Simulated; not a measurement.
Input of a run:

input.yaml

```yaml
crystal:
  lattice:
    - [2.512075, -1.533597, 0.0]
    - [2.512075, 1.533597, 0.0]
    - [-1.552908, 0.0, 4.803229]
  atoms:
    - { symbol: V, position: [0.0, 0.0, 0.0] }
    - { symbol: O, position: [0.261671, 0.261671, 0.79892] }
    - { symbol: O, position: [0.738329, 0.738329, 0.20108] }
hamiltonian:
  xc: pbe
  pseudopotentials: { kind: paw }
  dispersion: d3bj
  hubbard: { sites: [{ species: V, l: d, u_eff: 3.5 }] }
magnetization:
  spin_polarized: true
  initial_magnetization: 4.0
  spin_locking: { lock_magnetization: hard }
kpoints:
  mp_grid: { grid: [10, 10, 6] }
scf:
  occupations: { method: gaussian, width: 0.05 }
  n_extra_bands: 7
output:
  forces: true
  stress: true
  eigenvalues: true
  dos: { projected: false, de: 0.05, nscf_kmesh: { grid: [15, 15, 9] } }
```

Potentials or basis: built-in PAW.

Run with:

```sh
$ dft run input.yaml --threads 2 --pin off --max-ram 5632MiB --backend cpu --events-out ev --progress --plain --runs-dir out
```

What does it give for the pressure?

25.7 GPa.

Estimate the largest force.

1.968 eV/Å.

Forces in eV/Å, atoms in the order of the input:
```
V    0.000  0.000  0.000
O    1.446  0.000 -1.335
O   -1.446  0.000  1.335
```

Caveat: the magnetic or orbital state may not be the lowest; the pressure holds a Pulay correction of +0.7 GPa for the finite cutoff; the total moment is fixed, so each spin has its own Fermi level; forces of over 1 eV/Å show positions far from the minimum, so gaps and moduli don't describe the material at rest; the thresholds are loose for stress. The state reached can hang on the start; a lower one may exist.

Run time: the run behind this (3 atoms in its input) took 3.9 min of wall time on 2 threads of Intel Xeon at 2.5 GHz (Skylake/Cascade Lake), with a peak memory of 1.4 GiB. The host was shared, and the program was a development build.
